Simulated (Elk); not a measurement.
# Density of states of Si

Space group P6_3/mmc (No. 194). a = 3.831 Å, b = 3.831 Å, c = 6.333 Å, α = 90.00°, β = 90.00°, γ = 120.00°
```
atom  site  symmetry       x       y       z
  Si    4f       3m.  0.3333  0.6667  0.0630
```

The runs use the primitive cell with vectors (3.831, 0.000, 0.000), (-1.916, 3.318, 0.000), (0.000, 0.000, 6.333) Å, to which the k mesh refers.

The structure is hexagonal, space group P6_3/mmc (No. 194). Conventional cell: a = 3.831 Å, b = 3.831 Å, c = 6.333 Å, α = 90.00°, β = 90.00°, γ = 120.00°. Around Si (site symmetry 3m) lie 4 Si at 2.35 to 2.37 Å.

The cell is the one relaxed in the Materials Project (mp-165), not relaxed further here; entries there can be hypothetical.

Theory: DFT, PBE, all-electron APW+lo, Dirac cores, scalar-relativistic bands (Elk 11.2.3 with local patches).

Settings: a Γ-centred 7×7×4 k mesh, Fermi–Dirac smearing of 0.0136 eV, R·Kmax = 8 on the mean sphere radius, lmax = 10, no spin polarisation; local orbitals for empty d or f shells were added to the species files; no run of a second program bears this one out, and levels, gaps and moments can depend on Elk's basis and start.

States per eV and cell, averaged over 0.4 eV, from -12.2 to 6.9 eV, with energies (bin centres) from the valence-band top; empty bins are left out. The partial columns, the largest 5 alone, are parts inside the muffin-tin spheres by angular momentum, or the part between the spheres (interstitial), summed over atoms of an element.

| E (eV) | total | interstitial | Si p | Si s | Si d | Si f |
| --- | --- | --- | --- | --- | --- | --- |
| -12.1 | 0.10 | 0.06 | 0.00 | 0.05 | 0.00 | 0.00 |
| -11.7 | 0.39 | 0.21 | 0.00 | 0.17 | 0.00 | 0.00 |
| -11.4 | 0.63 | 0.33 | 0.01 | 0.28 | 0.00 | 0.00 |
| -11.0 | 0.81 | 0.43 | 0.02 | 0.36 | 0.00 | 0.00 |
| -10.6 | 1.06 | 0.55 | 0.04 | 0.47 | 0.00 | 0.00 |
| -10.2 | 1.44 | 0.73 | 0.06 | 0.65 | 0.01 | 0.00 |
| -9.8 | 1.67 | 0.83 | 0.08 | 0.75 | 0.01 | 0.00 |
| -9.4 | 1.43 | 0.70 | 0.08 | 0.64 | 0.01 | 0.00 |
| -9.0 | 1.17 | 0.56 | 0.07 | 0.52 | 0.01 | 0.00 |
| -8.7 | 1.19 | 0.57 | 0.09 | 0.52 | 0.01 | 0.00 |
| -8.3 | 0.48 | 0.23 | 0.04 | 0.21 | 0.00 | 0.00 |
| -7.9 | 0.17 | 0.08 | 0.02 | 0.07 | 0.00 | 0.00 |
| -7.5 | 1.21 | 0.59 | 0.15 | 0.46 | 0.01 | 0.00 |
| -7.1 | 1.55 | 0.77 | 0.22 | 0.54 | 0.02 | 0.00 |
| -6.7 | 1.30 | 0.66 | 0.21 | 0.42 | 0.01 | 0.00 |
| -6.3 | 1.23 | 0.61 | 0.21 | 0.39 | 0.02 | 0.00 |
| -6.0 | 1.14 | 0.56 | 0.21 | 0.36 | 0.02 | 0.00 |
| -5.6 | 0.90 | 0.44 | 0.17 | 0.27 | 0.01 | 0.00 |
| -5.2 | 0.75 | 0.38 | 0.16 | 0.20 | 0.01 | 0.00 |
| -4.8 | 1.11 | 0.63 | 0.31 | 0.15 | 0.01 | 0.00 |
| -4.4 | 1.50 | 0.90 | 0.46 | 0.13 | 0.02 | 0.00 |
| -4.0 | 1.71 | 1.01 | 0.55 | 0.12 | 0.03 | 0.00 |
| -3.6 | 2.21 | 1.30 | 0.75 | 0.12 | 0.04 | 0.00 |
| -3.3 | 2.42 | 1.40 | 0.87 | 0.10 | 0.04 | 0.00 |
| -2.9 | 2.50 | 1.42 | 0.94 | 0.09 | 0.05 | 0.00 |
| -2.5 | 3.18 | 1.76 | 1.26 | 0.08 | 0.07 | 0.00 |
| -2.1 | 3.42 | 1.86 | 1.41 | 0.06 | 0.09 | 0.00 |
| -1.7 | 2.25 | 1.19 | 0.96 | 0.03 | 0.07 | 0.00 |
| -1.3 | 1.43 | 0.74 | 0.62 | 0.01 | 0.05 | 0.00 |
| -1.0 | 0.75 | 0.38 | 0.34 | 0.00 | 0.03 | 0.00 |
| -0.6 | 0.33 | 0.16 | 0.15 | 0.00 | 0.02 | 0.00 |
| -0.2 | 0.08 | 0.04 | 0.04 | 0.00 | 0.00 | 0.00 |
| 0.2 | 0.01 | 0.00 | 0.00 | 0.00 | 0.00 | 0.00 |
| 0.6 | 0.15 | 0.10 | 0.02 | 0.02 | 0.01 | 0.00 |
| 1.0 | 0.81 | 0.53 | 0.10 | 0.11 | 0.07 | 0.00 |
| 1.4 | 2.28 | 1.46 | 0.32 | 0.29 | 0.20 | 0.00 |
| 1.7 | 2.83 | 1.79 | 0.42 | 0.35 | 0.26 | 0.01 |
| 2.1 | 2.27 | 1.42 | 0.37 | 0.26 | 0.22 | 0.01 |
| 2.5 | 2.71 | 1.69 | 0.51 | 0.23 | 0.27 | 0.01 |
| 2.9 | 2.99 | 1.85 | 0.63 | 0.20 | 0.30 | 0.01 |
| 3.3 | 3.42 | 2.08 | 0.74 | 0.23 | 0.36 | 0.01 |
| 3.7 | 2.89 | 1.73 | 0.63 | 0.20 | 0.32 | 0.01 |
| 4.1 | 2.39 | 1.42 | 0.52 | 0.14 | 0.29 | 0.01 |
| 4.4 | 2.62 | 1.57 | 0.57 | 0.14 | 0.34 | 0.01 |
| 4.8 | 2.30 | 1.37 | 0.50 | 0.12 | 0.30 | 0.01 |
| 5.2 | 1.80 | 1.04 | 0.40 | 0.12 | 0.23 | 0.01 |
| 5.6 | 1.95 | 1.10 | 0.43 | 0.16 | 0.25 | 0.01 |
| 6.0 | 2.83 | 1.62 | 0.59 | 0.20 | 0.40 | 0.02 |
| 6.4 | 2.94 | 1.74 | 0.56 | 0.14 | 0.48 | 0.02 |
| 6.8 | 2.22 | 1.31 | 0.44 | 0.10 | 0.36 | 0.01 |

Which of the resolved shells contributes most in the top eV of the valence band?

Si p, with 46 % of all states there; Si d follows with 5 %.

Cost: the Elk run behind this (4 atoms in its input) took 2.2 min (wall time) on one thread of Arm Neoverse V2. Launch command: `OMP_NUM_THREADS=1 elk`. The host was shared with other jobs.
